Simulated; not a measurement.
# ZrS: what the functional changes

How much do pressure and electronic structure of ZrS hang on the functional? The cell is held and solved under LDA, PBEsol, r²SCAN. Some runs scale the volume too.

Method: DFT, scalar-relativistic, functionals as named in each step.

## 1. Starting point

The structure is cubic, space group Fm-3m (No. 225). Conventional cell: a = 5.247 Å, b = 5.247 Å, c = 5.247 Å, α = 90.00°, β = 90.00°, γ = 90.00°. Zr (site symmetry m-3m) is surrounded by 6 S at 2.62 Å. Around S (site symmetry m-3m) lie 6 Zr at 2.62 Å.

As a file:

```cif
data_structure
_symmetry_space_group_name_H-M 'Fm-3m'
_symmetry_Int_Tables_number 225
_cell_length_a 5.2470
_cell_length_b 5.2470
_cell_length_c 5.2470
_cell_angle_alpha 90.000
_cell_angle_beta 90.000
_cell_angle_gamma 90.000
_cell_volume 144.46
loop_
_atom_site_label
_atom_site_type_symbol
_atom_site_symmetry_multiplicity
_atom_site_Wyckoff_symbol
_atom_site_fract_x
_atom_site_fract_y
_atom_site_fract_z
_atom_site_occupancy
Zr1 Zr 4 a 0.00000 0.00000 0.00000 1
S1 S 4 b 0.50000 0.00000 0.00000 1
```

The file gives the conventional cell by its symmetry; the runs use the cell typed in the input.

Atoms are numbered in the order of the input: Zr1, S2.

## 2. LDA, LAPW

input.yaml reads:

```yaml
crystal:
  lattice:
    - [0.0, 2.623508, 2.623508]
    - [2.623508, 0.0, 2.623508]
    - [2.623508, 2.623508, 0.0]
  atoms:
    - { symbol: Zr, position: [0.0, 0.0, 0.0] }
    - { symbol: S, position: [0.5, 0.5, 0.5] }
kpoints:
  mp_grid: { grid: [11, 11, 11] }
  band_path:
    path:
      - [0.0, 0.0, 0.0]
      - [0.5, 0.0, 0.5]
      - [0.625, 0.25, 0.625]
      - [0.375, 0.375, 0.75]
      - [0.0, 0.0, 0.0]
      - [0.5, 0.5, 0.5]
      - [0.5, 0.25, 0.75]
      - [0.5, 0.0, 0.5]
    npoints: 5
scf:
  occupations: { method: fermi_dirac, width: 0.05 }
hamiltonian:
  xc: lda
  pseudopotentials: { kind: all_electron, lapw: { basis_error: 0.0005 } }
output:
  forces: true
  stress: true
  eigenvalues: true
```

Started as:

```sh
dft run input.yaml --threads 1 --pin off --max-ram 2048MiB --backend cpu --events-out ev --progress --plain --runs-dir out
```

The log of the run, shortened:

```text
LAPW: plane waves up to 7.741 Å⁻¹, error target 5.0e-4 eV per atom; small_component_spin mean_spin; S in spheres of 1.190 Å, 14 of its electrons in bands, Dirac shells []; Zr in spheres of 1.433 Å, 28 of its electrons in bands, Dirac shells []
[...]
Pseudopotentials: kind: all_electron
Pseudopotential: Zr, LAPW, valence charge 28, Koelling and Harmon's equation, gaussian nucleus
Pseudopotential: S, LAPW, valence charge 14, Koelling and Harmon's equation, gaussian nucleus
Functional definition: SPW92
[...]
Crystal: 2 atoms, lattice volume = 36.114 Å³
Basis set: ecut = 228.27768482638115 eV, 283 PW (Γ), exchange–correlation at level 2
Bands: 26, of which v1, the nominal top of the filled ones, is band 21 counted from 1 (20 counted from 0)
Symmetry: 48 space group operations
Space group: Fm-3m (ITA 225), of the structure as read, at distance tolerance 3.3e-5 Å
k-points: 56 of 1331
[...]
SCF iter   1: F=—  HF=-108654.376776 eV  |F-HF|=—  |Δ(HF+E_count)|=         —  Δρ=2.58e-2  dr2=4.31e-1  ethr=1.02e-3  ⟨swp⟩=2.1  Hψ=9290  notcnv=0
[...]
SCF iter   9: F=-108654.217545 eV  HF=-108654.217545 eV  |F-HF|=1.71e-8  |Δ(HF+E_count)|=   8.13e-9  Δρ=6.18e-6  dr2=2.45e-8  ethr=3.28e-10  ⟨swp⟩=2.0  Hψ=4407  notcnv=0
[...]
NSCF: frozen V_eff on 36 k-points
SCF converged after 9 iterations
Free energy (F): -108654.217545 eV
[...]
E sigma→0 (E₀):  -108654.210440 eV
Entropy (-TS):   -0.014210 eV (-7.105 meV/atom)
Fermi energy:    15.974100 eV
[...]
--- Forces (eV/Å), atoms counted from 1 ---
  atom   1  Zr    -0.00000000     0.00000000    -0.00000000
  atom   2  S      0.00000000    -0.00000000     0.00000000
[...]
--- Stress (GPa, compression-positive) ---
       -8.737029       0.000000       0.000000
        0.000000      -8.737029       0.000000
        0.000000       0.000000      -8.737029
  P = ⅓ Tr σ = -8.7370 GPa (-87.370 kbar)
--- Band table (eV; the first three rows and the last of 56) ---
[...]
```

Run time: 16 s. Hardware: 1 thread of Arm Neoverse V1, shared host; peak memory 0.33 GiB.

In short: pressure -8.74 GPa; no gap.

## 3. LDA, PAW

input.yaml, as its differences from that of step 2:

```diff
@@ -25,3 +25,3 @@
   xc: lda
-  pseudopotentials: { kind: all_electron, lapw: { basis_error: 0.0005 } }
+  pseudopotentials: { kind: paw }
 output:
@@ -30 +30,2 @@
   eigenvalues: true
+  efg: { contact_densities: true }
```

Started as:

```sh
dft run input.yaml --threads 1 --pin off --max-ram 2048MiB --backend cpu --events-out ev --progress --plain --runs-dir out
```

The log of the run, shortened:

```text
Zr: output.efg is read without spin–orbit coupling, which moves field gradients at and beside such atoms by some per cent and up to a factor of two; PAW files take it under magnetization.noncollinear and magnetization.spin_orbit
[...]
Pseudopotentials: kind: paw
Pseudopotential: Zr, paw, valence charge 12, recommended cutoff 420 eV (normal)
Pseudopotential: S, paw, valence charge 6, recommended cutoff 420 eV (normal)
Functional definition: SPW92
[...]
Crystal: 2 atoms, lattice volume = 36.114 Å³
Basis set: ecut = 420 eV, 725 PW (Γ)
Bands: 13, of which v1, the nominal top of the filled ones, is band 9 counted from 1 (8 counted from 0)
Symmetry: 48 space group operations
Space group: Fm-3m (ITA 225), of the structure as read, at distance tolerance 3.3e-5 Å
k-points: 56 of 1331
[...]
  atom   1  Zr    -0.00000000    -0.00000000     0.00000000
  atom   2  S      0.00000000    -0.00000000    -0.00000000
[...]
--- Stress (GPa, compression-positive) ---
       -8.781408       0.000000       0.000000
        0.000000      -8.781408      -0.000000
       -0.000000      -0.000000      -8.781408
  P = ⅓ Tr σ = -8.7814 GPa (-87.814 kbar)
--- PAW observables at the nuclei: V_zz in 10²¹ V/m², potentials from the cell's mean, atoms counted from 1 ---
  atom   1  Zr V_zz =    -0.000000   η = 0.0000   by run symmetry: forbidden
            electrostatic potential = -5927.553878 V   contact ρ = 488359.170244 e/Å³
  atom   2  S  V_zz =    +0.000000   η = 0.0000   by run symmetry: forbidden
            electrostatic potential = -1639.353745 V   contact ρ = 19599.999479 e/Å³
--- Band table (eV; the first three rows and the last of 56) ---
  k-point 0: bands = ["-35.4917", "-13.5014", "-13.5014", "-13.5014", "-1.4134", "10.8749", "10.8749", "10.8749", "12.9857", "12.9857", "12.9857", "13.6528", "13.6528", "16.1581", "21.5724", "26.5544", "26.5544"]
[...]
```

It took 4.7 s on 1 thread of Arm Neoverse V1, shared host; peak memory 0.36 GiB.

Read from it: pressure -8.78 GPa; no gap.

## 4. LDA, LAPW, volume × 0.96

input.yaml reads:

```yaml
crystal:
  lattice:
    - [0.0, 2.5880508427, 2.5880508427]
    - [2.5880508427, 0.0, 2.5880508427]
    - [2.5880508427, 2.5880508427, 0.0]
  atoms:
    - { symbol: Zr, position: [0.0, 0.0, 0.0] }
    - { symbol: S, position: [0.5, 0.5, 0.5] }
kpoints:
  mp_grid: { grid: [11, 11, 11] }
scf:
  occupations: { method: fermi_dirac, width: 0.05 }
hamiltonian:
  xc: lda
  pseudopotentials: { kind: all_electron, lapw: { basis_error: 0.0005 } }
output:
  forces: true
  stress: true
  eigenvalues: true
```

Started as:

```sh
dft run input.yaml --threads 1 --pin off --max-ram 2048MiB --backend cpu --events-out ev --progress --plain --runs-dir out
```

The log of the run, shortened:

```text
LAPW: plane waves up to 7.843 Å⁻¹, error target 5.0e-4 eV per atom; small_component_spin mean_spin; S in spheres of 1.174 Å, 14 of its electrons in bands, Dirac shells []; Zr in spheres of 1.414 Å, 28 of its electrons in bands, Dirac shells []
[...]
Pseudopotentials: kind: all_electron
Pseudopotential: Zr, LAPW, valence charge 28, Koelling and Harmon's equation, gaussian nucleus
Pseudopotential: S, LAPW, valence charge 14, Koelling and Harmon's equation, gaussian nucleus
Functional definition: SPW92
[...]
Crystal: 2 atoms, lattice volume = 34.670 Å³
Basis set: ecut = 234.3422533281209 eV, 283 PW (Γ), exchange–correlation at level 2
Bands: 26, of which v1, the nominal top of the filled ones, is band 21 counted from 1 (20 counted from 0)
Symmetry: 48 space group operations
Space group: Fm-3m (ITA 225), of the structure as read, at distance tolerance 3.3e-5 Å
k-points: 56 of 1331
[...]
SCF iter   1: F=—  HF=-108654.429066 eV  |F-HF|=—  |Δ(HF+E_count)|=         —  Δρ=2.64e-2  dr2=4.22e-1  ethr=1.00e-3  ⟨swp⟩=2.1  Hψ=9291  notcnv=0
[...]
SCF iter   9: F=-108654.273768 eV  HF=-108654.273768 eV  |F-HF|=1.91e-8  |Δ(HF+E_count)|=   9.05e-9  Δρ=6.64e-6  dr2=2.66e-8  ethr=3.84e-10  ⟨swp⟩=2.0  Hψ=4406  notcnv=0
[...]
SCF converged after 9 iterations
Free energy (F): -108654.273768 eV
[...]
E sigma→0 (E₀):  -108654.266994 eV
Entropy (-TS):   -0.013547 eV (-6.774 meV/atom)
Fermi energy:    16.714361 eV
[...]
--- Forces (eV/Å), atoms counted from 1 ---
  atom   1  Zr    -0.00000000     0.00000000     0.00000000
  atom   2  S      0.00000000    -0.00000000     0.00000000
[...]
--- Stress (GPa, compression-positive) ---
       -3.532712       0.000000       0.000000
        0.000000      -3.532712      -0.000000
        0.000000      -0.000000      -3.532712
  P = ⅓ Tr σ = -3.5327 GPa (-35.327 kbar)
--- Band table (eV; the first three rows and the last of 56) ---
[...]
```

Wall time 13 s (1 thread of Arm Neoverse V1, shared host); peak memory 0.33 GiB.

Result: pressure -3.53 GPa; no gap.

## 5. LDA, PAW, volume × 0.96

input.yaml, as its differences from that of step 4:

```diff
@@ -14,3 +14,3 @@
   xc: lda
-  pseudopotentials: { kind: all_electron, lapw: { basis_error: 0.0005 } }
+  pseudopotentials: { kind: paw }
 output:
@@ -19 +19,2 @@
   eigenvalues: true
+  efg: { contact_densities: true }
```

Started as:

```sh
dft run input.yaml --threads 1 --pin off --max-ram 2048MiB --backend cpu --events-out ev --progress --plain --runs-dir out
```

The log of the run, shortened:

```text
Zr: output.efg is read without spin–orbit coupling, which moves field gradients at and beside such atoms by some per cent and up to a factor of two; PAW files take it under magnetization.noncollinear and magnetization.spin_orbit
[...]
Pseudopotentials: kind: paw
Pseudopotential: Zr, paw, valence charge 12, recommended cutoff 420 eV (normal)
Pseudopotential: S, paw, valence charge 6, recommended cutoff 420 eV (normal)
Functional definition: SPW92
[...]
Crystal: 2 atoms, lattice volume = 34.670 Å³
Basis set: ecut = 420 eV, 645 PW (Γ)
Bands: 13, of which v1, the nominal top of the filled ones, is band 9 counted from 1 (8 counted from 0)
Symmetry: 48 space group operations
Space group: Fm-3m (ITA 225), of the structure as read, at distance tolerance 3.3e-5 Å
k-points: 56 of 1331
[...]
  atom   1  Zr    -0.00000000     0.00000000     0.00000000
  atom   2  S      0.00000000     0.00000000    -0.00000000
[...]
--- Stress (GPa, compression-positive) ---
       -3.584265       0.000000       0.000000
       -0.000000      -3.584265       0.000000
       -0.000000       0.000000      -3.584265
  P = ⅓ Tr σ = -3.5843 GPa (-35.843 kbar)
--- PAW observables at the nuclei: V_zz in 10²¹ V/m², potentials from the cell's mean, atoms counted from 1 ---
  atom   1  Zr V_zz =    -0.000000   η = 0.0000   by run symmetry: forbidden
            electrostatic potential = -5928.474678 V   contact ρ = 488359.950160 e/Å³
  atom   2  S  V_zz =    +0.000000   η = 0.0000   by run symmetry: forbidden
            electrostatic potential = -1640.146272 V   contact ρ = 19599.711827 e/Å³
--- Band table (eV; the first three rows and the last of 56) ---
  k-point 0: bands = ["-34.7254", "-12.7389", "-12.7389", "-12.7389", "-0.9265", "11.5426", "11.5426", "11.5426", "13.5709", "13.5709", "13.5709", "14.2816", "14.2816", "17.1826", "22.2573", "27.5955", "27.5955"]
[...]
```

Run time: 3.6 s. Hardware: 1 thread of Arm Neoverse V1, shared host; peak memory 0.35 GiB.

This run gives: pressure -3.58 GPa; no gap.

(Continued in part 2 of 2.)
